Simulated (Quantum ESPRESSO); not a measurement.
# NaTiO2 (R-3m) in Quantum ESPRESSO: notebook, part 2 of 2

Quantum ESPRESSO 7.5. The steps go on from the part before.

**3. Projected density of states, PBEsol+U**

The input, pw.in:

```
&CONTROL
  calculation = 'scf'
  prefix = 'pwscf'
  outdir = './tmp'
  pseudo_dir = './pseudo'
  tprnfor = .true.
  tstress = .true.
  disk_io = 'low'
/
&SYSTEM
  ibrav = 0
  celldm(1) = 8
  nat = 4
  ntyp = 3
  ecutwfc = 45
  ecutrho = 360
  nbnd = 27
  occupations = 'smearing'
  smearing = 'fd'
  degauss = 0.00367493
/
&ELECTRONS
  conv_thr = 8d-10
  electron_maxstep = 120
  mixing_beta = 0.3
/
ATOMIC_SPECIES
Ti    47.8670 ti_pbesol_v1.4.uspp.F.UPF
Na    22.9898 na_pbesol_v1.5.uspp.F.UPF
O     15.9990 o_pbesol_v1.2.uspp.F.UPF
CELL_PARAMETERS alat
  0.3558806527754   0.2054677906754   1.2753396637647
 -0.3558806527754   0.2054677906754   1.2753396637647
  0.0000000000000  -0.4109355813508   1.2753396637647
ATOMIC_POSITIONS crystal
Ti     0.5000000000    0.5000000000    0.5000000000
Na     0.0000000000    0.0000000000    0.0000000000
O      0.2361963900    0.2361963900    0.2361963900
O      0.7638036100    0.7638036100    0.7638036100
K_POINTS automatic
8 8 8 0 0 0
HUBBARD {ortho-atomic}
U Ti-3d 4.0
```

The input, nscf.in:

```
&CONTROL
  calculation = 'nscf'
  prefix = 'pwscf'
  outdir = './tmp'
  pseudo_dir = './pseudo'
  disk_io = 'low'
/
&SYSTEM
  ibrav = 0
  celldm(1) = 8
  nat = 4
  ntyp = 3
  ecutwfc = 45
  ecutrho = 360
  nbnd = 27
  occupations = 'tetrahedra_opt'
/
&ELECTRONS
  conv_thr = 1d-08
  electron_maxstep = 120
  mixing_beta = 0.3
  startingwfc = 'random'
/
ATOMIC_SPECIES
Ti    47.8670 ti_pbesol_v1.4.uspp.F.UPF
Na    22.9898 na_pbesol_v1.5.uspp.F.UPF
O     15.9990 o_pbesol_v1.2.uspp.F.UPF
CELL_PARAMETERS alat
  0.3558806527754   0.2054677906754   1.2753396637647
 -0.3558806527754   0.2054677906754   1.2753396637647
  0.0000000000000  -0.4109355813508   1.2753396637647
ATOMIC_POSITIONS crystal
Ti     0.5000000000    0.5000000000    0.5000000000
Na     0.0000000000    0.0000000000    0.0000000000
O      0.2361963900    0.2361963900    0.2361963900
O      0.7638036100    0.7638036100    0.7638036100
K_POINTS automatic
12 12 12 0 0 0
HUBBARD {ortho-atomic}
U Ti-3d 4.0
```

The input, projwfc.in:

```
&PROJWFC
  prefix = 'pwscf'
  outdir = './tmp'
  filpdos = 'p'
  Emin = -3
  Emax = 22
  DeltaE = 0.05
/
```

Potentials or basis: GBRV 1.5 PBEsol.

Command:

```sh
$ OMP_NUM_THREADS=1 mpirun -n 2 pw.x -nk 2 -in pw.in > pw.out
$ OMP_NUM_THREADS=1 mpirun -n 2 pw.x -nk 2 -in nscf.in > nscf.out
$ OMP_NUM_THREADS=1 mpirun -n 1 projwfc.x -in projwfc.in > projwfc.out
```

Hardware: 2 MPI ranks of Arm Neoverse V2, shared host.

Results (log left out):

```
Free energy            : -3795.4191 eV
Pressure               : -0.5 GPa
Largest force          : 0.060 eV/Å
Band gap on the k mesh : none (metal or under the smearing width)
Loewdin charges        : Ti +1.41; Na +0.71; O -0.97 e
```

Forces in eV/Å, atoms in the order of the input:
```
Ti   0.000  0.000  0.000
Na   0.000  0.000  0.000
O    0.000  0.000  0.060
O    0.000  0.000 -0.060
```

Stress tensor (GPa, compression positive):
```
-2.32  0.00  0.00
 0.00 -2.32  0.00
 0.00  0.00  3.21
```

Levels at points of the mesh, in eV from the Fermi level:
```
              k point  band 15  band 16  band 17  band 18  band 19  band 20
   (0.00, 0.00, 0.00)    -4.09    -4.09     0.21     0.21     0.78     1.53
  (0.00, 0.00, -0.50)    -5.32    -4.92    -0.44     1.49     1.49     3.10
 (0.00, -0.50, -0.50)    -5.06    -4.93    -0.70     1.49     1.50     3.30
(-0.50, -0.50, -0.50)    -4.16    -4.16     0.22     0.22     0.82     3.06
```

States per cell in windows of 1 eV (zero at the Fermi level; states under -8 eV left out):
```csv
from (eV),total,Ti#1 d wfc4,O#3 p wfc2,O#4 p wfc2,Na#2 s wfc3,Ti#1 s wfc3,O#3 s wfc1
-8.0,2.12,0.26,0.79,0.79,0.08,0.14,0.01
-7.0,3.25,0.40,1.32,1.32,0.05,0.07,0.02
-6.0,4.28,0.44,1.85,1.85,0.02,0.02,0.01
-5.0,2.24,0.06,1.06,1.06,0.01,0.00,0.00
-4.0,0.00,0.00,0.00,0.00,0.00,0.00,0.00
-3.0,0.00,0.00,0.00,0.00,0.00,0.00,0.00
-2.0,0.00,0.00,0.00,0.00,0.00,0.00,0.00
-1.0,0.94,0.80,0.05,0.05,0.01,0.01,0.00
0.0,2.57,2.26,0.12,0.12,0.01,0.01,0.00
1.0,2.38,2.15,0.08,0.08,0.03,0.00,0.01
2.0,1.88,1.24,0.12,0.12,0.22,0.02,0.06
3.0,2.47,1.78,0.22,0.22,0.08,0.02,0.04
4.0,0.54,0.07,0.05,0.05,0.22,0.05,0.02
5.0,0.98,0.07,0.05,0.05,0.34,0.10,0.01
6.0,0.87,0.03,0.03,0.03,0.12,0.17,0.01
7.0,1.66,0.03,0.04,0.04,0.25,0.23,0.01
```

Eigenvalues of the final occupation matrices:
| site | spin | trace | eigenvalues |
| --- | --- | --- | --- |
| Ti 1 3d | each | 1.09 | 0.19 0.19 0.23 0.23 0.24 |

Caveat: an odd number of electrons without spin polarisation forces a metal; a magnetic or distorted state may lie lower; U without spin polarisation on a metal has little footing.

**4. Projected density of states, PBEsol+U**

pw.in: that of step 3 with these lines changed.

```diff
@@ -42,2 +42,2 @@
 HUBBARD {ortho-atomic}
-U Ti-3d 4.0
+U Ti-3d 5.0
```

nscf.in: that of step 3 with these lines changed.

```diff
@@ -39,2 +39,2 @@
 HUBBARD {ortho-atomic}
-U Ti-3d 4.0
+U Ti-3d 5.0
```

projwfc.in is that of step 3.

Command:

```sh
$ OMP_NUM_THREADS=1 mpirun -n 2 pw.x -nk 2 -in pw.in > pw.out
$ OMP_NUM_THREADS=1 mpirun -n 2 pw.x -nk 2 -in nscf.in > nscf.out
$ OMP_NUM_THREADS=1 mpirun -n 1 projwfc.x -in projwfc.in > projwfc.out
```

Hardware: 2 MPI ranks of Arm Neoverse V2, shared host.

It converged, with:

```yaml
Free_energy: -3794.5757 eV
Pressure: 0.3 GPa
Largest_force: 0.091 eV/Å
Band_gap_on_the_k_mesh: none (metal or under the smearing width)
Loewdin_charges: Ti +1.44; Na +0.71; O -0.98 e
```

Forces on the atoms (eV/Å):
```
Ti   0.000  0.000  0.000
Na   0.000  0.000  0.000
O    0.000  0.000  0.091
O    0.000  0.000 -0.091
```

Stress tensor (GPa, compression positive):
```
-1.36  0.00  0.00
 0.00 -1.36  0.00
 0.00  0.00  3.67
```

Levels at points of the mesh, in eV from the Fermi level:
| k point | band 15 | band 16 | band 17 | band 18 | band 19 | band 20 |
| --- | --- | --- | --- | --- | --- | --- |
| (0.00, 0.00, 0.00) | -4.18 | -4.18 | 0.21 | 0.21 | 0.77 | 1.42 |
| (0.00, 0.00, -0.50) | -5.41 | -5.02 | -0.44 | 1.48 | 1.49 | 3.09 |
| (0.00, -0.50, -0.50) | -5.15 | -5.03 | -0.70 | 1.49 | 1.50 | 3.30 |
| (-0.50, -0.50, -0.50) | -4.25 | -4.25 | 0.22 | 0.22 | 0.82 | 3.07 |

States per cell in windows of 0.5 eV (zero at the Fermi level; states under -8 eV left out):
```tsv
from (eV)	total	Ti#1 d wfc4	O#3 p wfc2	O#4 p wfc2	Na#2 s wfc3	Ti#1 s wfc3	O#3 s wfc1
-8.0	0.93	0.11	0.34	0.34	0.03	0.08	0.01
-7.5	2.06	0.21	0.82	0.82	0.06	0.08	0.01
-7.0	0.94	0.10	0.38	0.38	0.02	0.02	0.01
-6.5	2.09	0.32	0.84	0.84	0.01	0.02	0.00
-6.0	1.69	0.18	0.72	0.72	0.01	0.01	0.01
-5.5	1.95	0.07	0.90	0.90	0.01	0.01	0.00
-5.0	1.30	0.03	0.61	0.61	0.01	0.00	0.00
-4.5	0.13	0.00	0.07	0.07	0.00	0.00	0.00
-4.0	0.00	0.00	0.00	0.00	0.00	0.00	0.00
-3.5	0.00	0.00	0.00	0.00	0.00	0.00	0.00
-3.0	0.00	0.00	0.00	0.00	0.00	0.00	0.00
-2.5	0.00	0.00	0.00	0.00	0.00	0.00	0.00
-2.0	0.00	0.00	0.00	0.00	0.00	0.00	0.00
-1.5	0.00	0.00	0.00	0.00	0.00	0.00	0.00
-1.0	0.20	0.17	0.01	0.01	0.00	0.00	0.00
-0.5	0.89	0.76	0.04	0.04	0.00	0.01	0.00
0.0	1.23	1.10	0.05	0.05	0.00	0.00	0.00
0.5	1.34	1.17	0.07	0.07	0.01	0.00	0.00
1.0	1.74	1.61	0.06	0.06	0.01	0.00	0.00
1.5	0.17	0.07	0.01	0.01	0.05	0.01	0.01
2.0	0.58	0.32	0.02	0.02	0.13	0.01	0.03
2.5	1.96	1.45	0.15	0.15	0.08	0.01	0.03
3.0	1.33	0.99	0.12	0.12	0.03	0.01	0.02
3.5	0.16	0.03	0.02	0.02	0.05	0.01	0.01
4.0	0.23	0.03	0.02	0.02	0.09	0.03	0.01
4.5	0.40	0.04	0.03	0.03	0.16	0.04	0.01
5.0	0.51	0.04	0.03	0.03	0.19	0.05	0.01
5.5	0.48	0.03	0.02	0.02	0.13	0.06	0.01
6.0	0.41	0.01	0.02	0.02	0.06	0.08	0.00
6.5	0.53	0.01	0.02	0.02	0.07	0.10	0.00
7.0	1.01	0.02	0.02	0.02	0.18	0.12	0.00
7.5	0.59	0.01	0.01	0.01	0.05	0.09	0.00
```

Eigenvalues of the final occupation matrices:
```
   site  spin  trace               eigenvalues
Ti 1 3d  each   1.07  0.19 0.19 0.23 0.23 0.23
```

Caveat: an odd number of electrons without spin polarisation forces a metal; a magnetic or distorted state may lie lower; U without spin polarisation on a metal has little footing.

**5. The runs side by side**

```csv
U,gap on the mesh (eV),pressure (GPa),largest force (eV/Å)
Ti d U = 3 eV,none,-1.2,0.03
Ti d U = 4 eV,none,-0.5,0.06
Ti d U = 5 eV,none,0.3,0.09
```

Alike in all rows: task projected density of states; level PBEsol+U; potentials or basis GBRV 1.5 PBEsol; no spin polarisation; cell as given; k mesh 8 × 8 × 8; cutoff (eV) 612; smearing fermi-dirac 0.05 eV.

Every run on the cell as given and a fine mesh finds a metal.

Caveats: an odd number of electrons without spin polarisation forces a metal; a magnetic or distorted state may lie lower; U without spin polarisation on a metal has little footing.

Total energies depend on the potentials used, so only differences within one code and one set of settings carry meaning.
